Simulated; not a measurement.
Point defect: Al interstitial in AlGa3N4

Computed with DFT PBEsol, scalar-relativistic, plane waves, PAW. Run with 420 eV cutoff, 2×2×2 k-mesh, shifted by half a step, Gaussian smearing of 0.01 eV, collinear spin in charge 0, +2 alone.

Host crystal, relaxed:

```cif
data_structure
_symmetry_space_group_name_H-M 'P 1'
_symmetry_Int_Tables_number 1
_cell_length_a 4.4676
_cell_length_b 4.4676
_cell_length_c 4.4676
_cell_angle_alpha 90.000
_cell_angle_beta 90.000
_cell_angle_gamma 90.000
_cell_volume 89.17
loop_
_atom_site_label
_atom_site_type_symbol
_atom_site_fract_x
_atom_site_fract_y
_atom_site_fract_z
_atom_site_occupancy
Al1 Al 0.00000 0.00000 0.00000 1
Ga1 Ga 0.50000 0.50000 0.00000 1
Ga2 Ga 0.50000 0.00000 0.50000 1
Ga3 Ga 0.00000 0.50000 0.50000 1
N1 N 0.75503 0.75503 0.24497 1
N2 N 0.75503 0.24497 0.75503 1
N3 N 0.24497 0.75503 0.75503 1
N4 N 0.24497 0.24497 0.24497 1
```

Supercell of 32 atoms, rows in host cell vectors: -1 1 1; 1 -1 1; 1 1 -1. Atoms relax at the host's cell from a start displaced at random by 0.06 Å near the defect, so other minima may exist. The cell is small, so energies carry finite-size errors of tenths of an eV. The host's Kohn–Sham gap is 2.29 eV. Atoms are taken from and returned to the elements' standard states. Charged cells are corrected for image charges with the computed static dielectric tensor (mean 9.9) and aligned with the host's potential at far atoms (alignment terms reach 0.56 eV; the program doubts the alignment in some charges, where it is up to 0.56 eV). No band-filling term is added, and the Fermi level counts from the host's valence band top.

Starting moments were lost in some runs.

Defect: Al interstitial at (0.250, 0.250, 0.750) of the host cell.

Problem. What is the formation energy of the neutral defect?

Solution. 9.55 eV.

Problem. Does the neutral defect carry a moment, and how do its surroundings relax?

Solution. It adds no moment. The nearest neighbours before are 1 Al at 1.94 Å, 3 Ga at 1.94 Å, 3 N at 2.21 Å, 3 N at 2.26 Å; after relaxation the atoms near the site are 2 N at 2.01 Å, 1 N at 2.02 Å, 3 N at 2.14 Å, 3 Ga at 2.30 Å, 1 Al at 2.34 Å; the largest move is 0.41 Å.

Problem. Charges +3, +2, +1, 0 were computed. Which is stable where in the gap?

Solution. Among the charges computed the stable one is +3 at the valence band top and stays so across the gap. In charge +2, +1, 0 the extra carrier would gain by moving to a band edge of the host, so it isn't bound in the gap. In charge +2, +1, 0 the cell has partly filled bands: a level of the defect may be part filled, the carrier may sit in the host's bands, or levels may cross between the k points, so transitions that involve it are doubtful. Without the alignment that the program doubts, the level (+3/+2) would lie at 2.21 eV, inside the gap, so these runs don't decide whether the defect changes charge there. Other sites of the defect weren't tried. Levels between neighbouring charges: (+3/+2) 2.42 eV, (+2/+1) 2.81 eV, (+1/0) 3.19 eV.

Time and hardware: 8 of the runs behind this took 0.42 s to 3.5 min of wall time each (median 23 s), on 4 threads of Arm Neoverse V1 or Arm Neoverse V2 (where recorded). Among them: PBEsol single point (32 atoms), 6.8 s; PBEsol relaxation (4 runs, 33 atoms), 40 s to 3.5 min each. Launch command of the longest: `dft run input.yaml --threads 4 --pin off --max-ram 10240MiB --backend cpu --events-out ev --progress --plain --runs-dir out`. Each time covers all that its run computed. Some machines were shared, so the times are rough. The program was a development build.
